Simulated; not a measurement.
Deforming BaSn2

```
CELL_PARAMETERS angstrom
4.65200 0.00000 0.00000
-2.32600 4.02875 0.00000
0.00000 0.00000 5.54600
ATOMIC_POSITIONS crystal
Ba 0.00000 0.00000 0.50000
Sn 0.66667 0.33333 0.89694
Sn 0.33333 0.66667 0.10306
```

Atom numbers follow the list: Ba1, Sn2, Sn3.

Conventional cell: a = 4.652 Å, b = 4.652 Å, c = 5.546 Å, α = 90.00°, β = 90.00°, γ = 120.00°. Ba (atom 1) has 6 Sn at 3.47 Å as nearest neighbours. Around Sn (atom 2) lie 3 Sn at 2.92 Å.

The structure is an experimental refinement, used without relaxation.

No spin–orbit coupling, which matters for the heavy atoms here.

Theory: DFT, LDA, all-electron LAPW, scalar-relativistic.

Sampling and basis: a Γ-centred 8×8×6 k mesh, Fermi–Dirac smearing of 0.08 eV, basis error target 0.5 meV/atom, no spin polarisation.

The unchanged cell is at -1.45 GPa.

In a metal, stresses and small energies carry noise from the k mesh.

x, y and z are the Cartesian axes of the cell as listed; fractional coordinates follow a strain, and an engineering shear is twice the off-diagonal strain component.

(1) With this change (equal xy, yz and zx engineering shear strains of -2 %), what becomes of the energy and stress and forces?

(2) With this change (equal xy, yz and zx engineering shear strains of -1 %), what becomes of the energy and stress and forces?

(3) With this change (equal xy, yz and zx engineering shear strains of +1 %), what becomes of the energy and stress and forces?

With equal xy, yz and zx engineering shear strains of +2 %: energy change +5 meV/atom; stress change (xx, yy, zz, yz, xz, xy) -0.18, 0.40, 0.07, -0.55, -0.86, -0.75 GPa, compression positive; change of the force on Sn2 (0.067, 0.034, 0.001) eV/Å.

Results:

(1) Energy change +5 meV/atom; stress change (xx, yy, zz, yz, xz, xy) 0.48, -0.24, 0.07, 0.63, 0.96, 0.86 GPa, compression positive; change of the force on Sn2 (-0.073, -0.049, 0.001) eV/Å.

(2) Energy change +1 meV/atom; stress change (xx, yy, zz, yz, xz, xy) 0.20, -0.14, 0.02, 0.30, 0.47, 0.42 GPa, compression positive; change of the force on Sn2 (-0.036, -0.023, 0.000) eV/Å.

(3) Energy change +1 meV/atom; stress change (xx, yy, zz, yz, xz, xy) -0.12, 0.18, 0.02, -0.28, -0.44, -0.39 GPa, compression positive; change of the force on Sn2 (0.035, 0.019, 0.000) eV/Å.

Time and hardware: 5 timed runs behind this (inputs of 3 atoms) needed 1.9 to 3.7 min of wall time each (median 3.4 min), on one thread of Arm Neoverse V1 or Arm Neoverse V2. Launch command: `dft run input.yaml --threads 1 --pin off --max-ram 4096MiB --backend cpu --events-out ev --progress --plain --runs-dir out`. The hosts were shared, so the times are rough. The program was a development build.
